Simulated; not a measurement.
CaH2O2 (Portlandite):

```
CELL_PARAMETERS angstrom
3.58900 0.00000 0.00000
-1.79450 3.10817 0.00000
0.00000 0.00000 4.91100
ATOMIC_POSITIONS crystal
Ca 0.00000 0.00000 0.00000
O 0.66667 0.33333 0.23410
O 0.33333 0.66667 0.76590
H 0.66667 0.33333 0.42850
H 0.33333 0.66667 0.57150
```

Base run:

```yaml
Program: an electronic-structure code
Functional: PBE
Potentials_or_basis: built-in PAW
Cutoff: "420 eV (not typed: the program's choice for these potentials)"
k_mesh: 9 × 9 × 6
Occupations: gaussian, width 0.1 eV
Spin: no spin polarisation
```

Its results: band gap on the k mesh 4.27 eV, direct; pressure 2.7 GPa; largest force 0.799 eV/Å.

Task: The run is repeated on the same cell with these changes: functional from PBE to PBEsol. What comes out?

Result: Band gap on the k mesh 4.10 eV, direct; pressure 0.2 GPa; largest force 1.090 eV/Å.

PBEsol binds more tightly than PBE, so the same cell stands under less pressure.

Caveats: odd divisions of the mesh miss points on the zone boundary, where band edges often lie, so the gap on the mesh can be too wide; the PAW data sets come from PBE, with cores solved anew for the run's functional, which leaves a small shift of forces and pressure (some runs); forces of over 1 eV/Å show positions far from the minimum, so gaps and moduli don't describe the material at rest (some runs).

A k mesh can miss the band edges.

Wall times with 5 atoms in the input: PBE single point, 1.5 s; PBEsol single point, 1.5 s. They ran on 2 threads of Arm Neoverse V2. Launch command: `dft run input.yaml --threads 2 --pin off --max-ram 5632MiB --backend cpu --events-out ev --progress --plain --runs-dir out`. The times give a sense of scale, and aren't a controlled comparison. The hosts were shared, so the times are rough. The program was a development build.
